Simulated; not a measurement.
The cell is In5CuTe8 (C2) from a database of computed structures; cell and atoms were relaxed with r2SCAN. It is monoclinic, C2 (No. 5); conventional cell a = 8.843 Å, b = 12.527 Å, c = 8.837 Å, β = 90.1°, 34.96 Å³ an atom. In is surrounded by 4 Te at 2.79–2.87 Å; In is surrounded by 4 Te at 2.82 Å; In is surrounded by 4 Te at 2.78–2.87 Å; Cu is surrounded by 4 Te at 2.60 Å; Te is surrounded by 1 Cu at 2.60 Å and 2 In at 2.79 Å; Te is surrounded by 3 In at 2.82–2.87 Å; Te is surrounded by 1 Cu at 2.60 Å and 2 In at 2.78–2.79 Å (further sites aren't listed).

```yaml
crystal:
  lattice:
    - [4.42160, -6.26329, -0.00028]
    - [4.42160, 6.26329, -0.00028]
    - [-0.00987, 0.00000, 8.83676]
  atoms:
    - { symbol: In, position: [0.51040, 0.48960, 0.00000] }
    - { symbol: In, position: [0.99030, 0.00970, 0.50000] }
    - { symbol: In, position: [0.50048, 0.49952, 0.50000] }
    - { symbol: In, position: [0.51190, 0.01159, 0.24135] }
    - { symbol: In, position: [0.98841, 0.48810, 0.75865] }
    - { symbol: Cu, position: [0.99907, 0.00093, 0.00000] }
    - { symbol: Te, position: [0.89474, 0.64273, 0.01958] }
    - { symbol: Te, position: [0.38518, 0.11072, 0.52344] }
    - { symbol: Te, position: [0.35727, 0.10526, 0.98042] }
    - { symbol: Te, position: [0.88928, 0.61482, 0.47656] }
    - { symbol: Te, position: [0.84959, 0.10291, 0.76778] }
    - { symbol: Te, position: [0.34241, 0.61615, 0.24761] }
    - { symbol: Te, position: [0.89709, 0.15041, 0.23222] }
    - { symbol: Te, position: [0.38385, 0.65759, 0.75239] }
```

The questions ask for values computed with a PAW code on this geometry. Calculated for a static, non-magnetic cell.

Given (4×4×4 mesh): With PBE the gap is 0.25 eV and direct, at Γ.

Q: Estimate the gap with PBE+SOC on 4×4×4.

A: With PBE+SOC the gap is 0.11 eV and direct, at Γ. The gap differs by -0.14 eV from PBE's.

Q: How does the gap change from PBE to HSE06 (2×2×2)?

A: HSE06 gives a direct gap of 0.98 eV at Γ. The gap differs by +0.73 eV from PBE's.

Q: Order these levels by the gap that they give, smallest first.
A. r2SCAN
B. PBE0
C. HSE06
D. PBE

A: D (0.25 eV), A (0.53 eV), C (0.98 eV), B (1.62 eV).

Only the levels marked +SOC include spin-orbit coupling.

Gaps or overlaps of about a tenth of an eV are at the limit of these meshes: between the points read a gap can be smaller or closed.

The meshes of the hybrids are coarse, so their gaps aren't converged to the digits shown.

Cost: 7 timed runs behind this (inputs of 14 atoms) needed 13 s to 2.2 min of wall time each (median 32 s), on one NVIDIA H100 GPU, with 2 threads of AMD EPYC 7R13 (Zen 3). For example: PBE band structure, 13 s; r2SCAN single point, 17 s; PBE relaxation, 32 s; r2SCAN relaxation, 39 s; HSE06 single point, 2.2 min; PBE0 single point, 2.2 min. The times give a sense of scale, and aren't a controlled comparison. The hosts were shared, so the times are rough. The program was a development build.
